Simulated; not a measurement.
## AgCl

```xyz
4
Lattice="3.9269 0.0000 0.0000 0.0000 4.0030 0.0000 -0.5492 0.0000 5.5724" Properties=species:S:1:pos:R:3 pbc="T T T"
Ag    0.6029    1.0008    1.2152
Ag    2.7749    3.0023    4.3572
Cl    2.6347    3.0023    1.4631
Cl    0.7430    1.0008    4.1093
```

Atom numbers follow the list: Ag1, Ag2, Cl3, Cl4.

The cell is the one relaxed in the Materials Project (mp-570687), not relaxed further here; entries there can be hypothetical.

Methods: DFT, r2SCAN, all-electron LAPW, scalar-relativistic; DFT, r2SCAN, PAW with the program's default frozen-core files, scalar-relativistic; DFT, r2SCAN, all-electron PAW with datasets made for the crystal, scalar-relativistic.

For LAPW: a Γ-centred 8×8×6 k mesh, Fermi–Dirac smearing of 0.03 eV, basis error target 0.5 meV/atom, no spin polarisation. PAW takes a cutoff of 500 eV at this cell (files made with PBE, cores remade for this functional). The crystal-made all-electron datasets (AE datasets) take a cutoff of 260 eV at this cell. The runs share mesh, smearing and spin set-up. Values come from LAPW unless marked.

No spin–orbit coupling: at heavy atoms the gradients can be off by tens of per cent for that reason.

* Pressure at this cell: -1.87 GPa
* Volume per atom: 21.90 Å³

**Question.** Predict this quantity. Field gradients Vzz (crystal-made datasets).

**Answer.** Ag1 1.99 (η = 0.58), Cl3 -2.57 (η = 0.80) in 10²¹ V/m².

**Question.** Predict this quantity. Löwdin charges (with 0.14 e of the cell spilling out of the atomic basis, so their sizes and signs hang on that basis).

**Answer.** Ag1 0.60, Cl3 -0.53 e.

**Question.** Predict this quantity. Bader charges (from the PAW run).

**Answer.** Ag1 +0.62, Cl3 -0.62 e.

**Question.** Predict this quantity. Largest force.

**Answer.** 0.083 eV/Å on Ag1.

**Question.** Predict this quantity. Smallest direct gap on the path.

**Answer.** 2.81 eV.

**Question.** Band gap: what does the calculation give?

**Answer.** 1.40 eV, indirect from A (-0.5, 0, 0.5) to Γ.

**Question.** Stress xx, yy, zz (compression positive): what does the calculation give?

**Answer.** -1.87, -1.94, -1.81 GPa.

Time and hardware: 3 timed runs behind this (inputs of 4 atoms) needed 71 s to 1.7 min of wall time each, on one thread of Arm Neoverse V2. Launch command: `dft run input.yaml --threads 1 --pin off --max-ram 4096MiB --backend cpu --events-out ev --progress --plain --runs-dir out`. The hosts were shared with other jobs. The program was a development build.
